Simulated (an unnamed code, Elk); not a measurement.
# Do two all-electron codes agree on YHg?

```
Y Hg
1.0
     3.70624    0.00000    0.00000
     0.00000    3.70624    0.00000
     0.00000    0.00000    3.70624
Y Hg
1 1
Direct
  0.50000 0.50000 0.50000
  0.00000 0.00000 0.00000
```

Atom numbers follow the list: Y1, Hg2.

The conventional cell has a = 3.706 Å, b = 3.706 Å, c = 3.706 Å, α = 90.00°, β = 90.00°, γ = 90.00°. Around Y (atom 1) lie 8 Hg at 3.21 Å. Hg (atom 2) has 8 Y at 3.21 Å as nearest neighbours.

The cell is the one relaxed in the Materials Project (mp-2399), not relaxed further here; entries there can be hypothetical.

Spin polarisation is left out, and whether a magnetic state lies lower isn't shown here.

Spin–orbit coupling is left out, though it moves levels of the heavy atoms by tenths of an eV or more.

All numbers are computed: DFT, PBE, all-electron LAPW, scalar-relativistic (unnamed code); DFT, PBE, all-electron APW+lo, Dirac cores, scalar-relativistic bands (Elk 11.2.3 with local patches).

For LAPW: a Γ-centred 11×11×11 k mesh, Fermi–Dirac smearing of 0.05 eV, basis error target 0.5 meV/atom, no spin polarisation. Elk uses a Γ-centred 8×8×8 k mesh, Fermi–Dirac smearing of 0.0272 eV, R·Kmax = 8 on the mean sphere radius, lmax = 10.

Levels are in eV from the Fermi level of each run, named by the unnamed code's filling and matched by band index.

Problem. Give the gap or its absence and band levels at some symmetry points as each program finds them.

Solution. Gap: none: with an odd electron count and no spin polarisation the bands can't all be full, a metal in this set-up (spin order or a larger cell could open a gap).
```
                                         quantity  unnamed    Elk  difference
third level below zero at M (0.500, 0.500, 0.000)  -4.509  -4.516      -0.007
  highest filled level at M (0.500, 0.500, 0.000)  -0.560  -0.569      -0.009
    lowest empty level at M (0.500, 0.500, 0.000)   0.485   0.472      -0.013
     third empty level at M (0.500, 0.500, 0.000)   2.784   2.776      -0.008
third level below zero at X (0.000, 0.500, 0.000)  -7.106  -7.097      +0.009
  highest filled level at X (0.000, 0.500, 0.000)  -3.582  -3.597      -0.015
    lowest empty level at X (0.000, 0.500, 0.000)   0.012   0.000      -0.012
     third empty level at X (0.000, 0.500, 0.000)   1.017   1.010      -0.007
third level below zero at Γ (0.000, 0.000, 0.000)  -7.166  -7.154      +0.012
    lowest empty level at Γ (0.000, 0.000, 0.000)   0.239   0.223      -0.016
     third empty level at Γ (0.000, 0.000, 0.000)   3.705   3.703      -0.002
```

Problem. How closely do the listed levels (all under 8 eV) agree, and where least?

Solution. On average within 10 meV; the largest difference is 16 meV, for the lowest empty level at Γ (0.000, 0.000, 0.000). Mesh, smearing or basis can differ between the runs, so the differences give a measure of numerical error and don't rank the programs.

Wall times with 2 atoms in the input: unnamed code, 15 s on one thread (processor not recorded). The unnamed code was a development build.
